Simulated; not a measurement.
Crystal: ThAs.

```
Th As
1.0
     0.00000    2.98600    2.98600
     2.98600    0.00000    2.98600
     2.98600    2.98600    0.00000
Th As
1 1
Cartesian
  0.0000 0.0000 0.0000
  2.9860 2.9860 2.9860
```

Base run:

- Program: an electronic-structure code
- Functional: PBE
- Potentials or basis: built-in PAW
- Cutoff: 420 eV (not typed: the program's choice for these potentials)
- k mesh: 8 × 8 × 8
- Occupations: fermi-dirac, width 0.05 eV
- Spin: no spin polarisation

Its results: band gap on the k mesh none (metal or under the smearing width); pressure 2.1 GPa.

The run is repeated on the same cell with these changes: functional from PBE to BLYP; occupations from fermi-dirac, width 0.05 eV to gaussian, width 0.025 eV. What comes out?

Band gap on the k mesh none (metal or under the smearing width); pressure 7.1 GPa.

Caveats: spin-orbit coupling is left out, which moves the levels of the heavy elements; the PAW data sets come from PBE, with cores solved anew for the run's functional, which leaves a small shift of forces and pressure (some runs).

Of two timed runs behind this (inputs of 2 atoms), the shorter took 0.98 s of wall time and the longer 2.2 s, on 2 threads of Arm Neoverse V1. For example: PBE single point, 0.98 s. The hosts were shared, so the times are rough. The program was a development build.
